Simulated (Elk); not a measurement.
## KI under changes of volume

One of the cells (44.091 Å³/atom); the others are scaled copies at fixed shape and fractional positions:

```
CELL_PARAMETERS angstrom
0.00000 3.53277 3.53277
3.53277 0.00000 3.53277
3.53277 3.53277 0.00000
ATOMIC_POSITIONS crystal
I 0.50000 0.50000 0.50000
K 0.00000 0.00000 0.00000
```

| Item | Value |
| --- | --- |
| Program | Elk 11.2.3 (patched build) |
| Functional | LDA |
| Potentials or basis | APW+lo converged |
| rgkmax | 10 |
| k mesh | 7 × 7 × 7 |
| Occupations | fermi-dirac, width 0.05 eV |
| Spin | no spin polarisation |

```tsv
volume (Å³/atom)	energy over the lowest point (meV/atom)	gap on the mesh (eV)
41.445	0.00	3.75
42.327	4.26	3.70
43.209	9.82	3.65
44.091	16.53	3.60
44.973	24.22	3.56
45.854	?	?
46.736	42.08	3.48
```

Q: What does the run at 45.854 Å³/atom give?

A: Energy over the lowest point 32.78 meV/atom; gap on the mesh 3.52 eV.

Worked out: A Birch-Murnaghan fit of order 3 (a polynomial in V^(-2/3)) to the other rows has no minimum within the range. It gives 32.77 meV/atom at 45.854 Å³/atom, against the run's 32.78. A straight line through the other rows of the gap, of slope -2.26 eV per unit of ln V (its deformation potential), gives 3.52 eV, against the run's 3.52.

Energies are extrapolated to zero smearing.

Caveats: spin-orbit coupling is left out, which moves the levels of the heavy elements; some core charge leaks from the spheres; an odd mesh through Γ misses points on the zone boundary, where band edges often lie (some runs).

Timing: 7 timed runs behind this (LDA equation of state; inputs of 2 atoms) took 33 to 43 s of wall time each (median 37 s), on 4 threads of Intel Xeon Platinum 8375C (Ice Lake). Launch command: `OMP_NUM_THREADS=4 elk`. The hosts were shared with other jobs.
